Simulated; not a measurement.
Two runs on YbZn

The cell is COD entry 1523386, as deposited and not checked against the literature; nothing was relaxed.

First run: DFT, PBE, PAW with the program's default frozen-core files, scalar-relativistic.

Command: `dft run input.yaml --threads 1 --pin off --max-ram 3072MiB --backend cpu --events-out ev --progress --plain --runs-dir out` The run took 18 s on 1 thread of Arm Neoverse V1, on a shared host.

```yaml
crystal:
  lattice:
    - [3.629, 0.0, 0.0]
    - [0.0, 3.629, 0.0]
    - [0.0, 0.0, 3.629]
  atoms:
    - { symbol: Yb, position: [0.0, 0.0, 0.0] }
    - { symbol: Zn, position: [0.5, 0.5, 0.5] }
kpoints:
  mp_grid: { grid: [11, 11, 11] }
  band_path:
    path:
      - [0.0, 0.0, 0.0]
      - [0.0, 0.5, 0.0]
      - [0.5, 0.5, 0.0]
      - [0.0, 0.0, 0.0]
      - [0.5, 0.5, 0.5]
      - [0.0, 0.5, 0.0]
      - [0.5, 0.5, 0.5]
      - [0.5, 0.5, 0.0]
    npoints: 14
scf:
  occupations: { method: fermi_dirac, width: 0.05 }
hamiltonian:
  xc: pbe
  pseudopotentials: { kind: paw }
output:
  forces: true
  stress: true
  eigenvalues: true
  efg: { contact_densities: true }
  populations: true
  bader: true
  dos: { projected: true, de: 0.2, e_range: [-14, 8] }
  write_density: true
  write_potential: true
  elf: true
  volumetric_format: npy
```

Result: converged; pressure -1.26 GPa; no gap on the k mesh; 9 SCF iterations.

Where the f shell is localised, expect the real compound to differ from this run without U.

No spin–orbit coupling, which matters for the heavy atoms here.

A second input differs as follows:

```diff
@@ -1,7 +1,7 @@
 crystal:
   lattice:
-    - [3.629, 0.0, 0.0]
-    - [0.0, 3.629, 0.0]
-    - [0.0, 0.0, 3.629]
+    - [6.85781602, 0.0, 0.0]
+    - [0.0, 6.85781602, 0.0]
+    - [0.0, 0.0, 6.85781602]
   atoms:
     - { symbol: Yb, position: [0.0, 0.0, 0.0] }
@@ -22,4 +22,5 @@
 scf:
   occupations: { method: fermi_dirac, width: 0.05 }
+  max_iter: 100
 hamiltonian:
   xc: pbe
@@ -31,9 +32,3 @@
   efg: { contact_densities: true }
   populations: true
-  bader: true
-  dos: { projected: true, de: 0.2, e_range: [-14, 8] }
-  write_density: true
-  write_potential: true
-  elf: true
-  volumetric_format: npy
```

Task: What is wrong with it, and what does the program do?

Result: The fault is a lattice typed in bohr. The run converged; pressure -0.14 GPa; gap on the k mesh 1.01 eV (the mesh can miss the band edges); 10 SCF iterations. The numbers describe a strongly squeezed or stretched cell, not the crystal at ambient pressure. The log ends:
```
  atom   2  Zn V_zz =    -0.000000   η = 0.0000   by run symmetry: forbidden
            electrostatic potential = -3932.672737 V   contact ρ = 166660.007212 e/Å³
--- Band table (eV; the first three rows and the last of 56) ---
  k-point 0: bands = ["-52.5205", "-25.0504", "-25.0504", "-25.0504", "-7.6341", "-7.6341", "-7.6340", "-7.6340", "-7.6340", "-3.6096", "-1.6278", "-0.7002", "-0.7002", "-0.7002", "-0.6999", "-0.6999", "-0.6999", "-0.6996", "1.2142", "1.2142", "1.2142", "1.3666"]
  k-point 1: bands = ["-52.5205", "-25.0504", "-25.0504", "-25.0504", "-7.6341", "-7.6341", "-7.6340", "-7.6340", "-7.6340", "-3.6034", "-1.6303", "-0.7002", "-0.7001", "-0.7001", "-0.6999", "-0.6998", "-0.6998", "-0.6996", "1.0691", "1.2217", "1.2217", "1.3741"]
  k-point 2: bands = ["-52.5205", "-25.0504", "-25.0504", "-25.0504", "-7.6341", "-7.6340", "-7.6340", "-7.6340", "-7.6340", "-3.5865", "-1.6386", "-0.7002", "-0.7001", "-0.7001", "-0.6999", "-0.6997", "-0.6997", "-0.6997", "0.9188", "1.2417", "1.2417", "1.3946"]
  k-point 55: bands = ["-52.5205", "-25.0505", "-25.0505", "-25.0505", "-7.6342", "-7.6342", "-7.6342", "-7.6336", "-7.6336", "-3.4477", "-1.1972", "-0.7002", "-0.7002", "-0.7001", "-0.6998", "-0.6995", "-0.6995", "-0.6995", "0.6562", "0.6964", "0.6964", "1.1390"]
--- Löwdin populations: 2 sites ---
  site symbol       q [e]
     0     Yb     24.0399
     1     Zn     11.9435
  spilling = 0.000462 (of n_electrons = 36.000000)
```
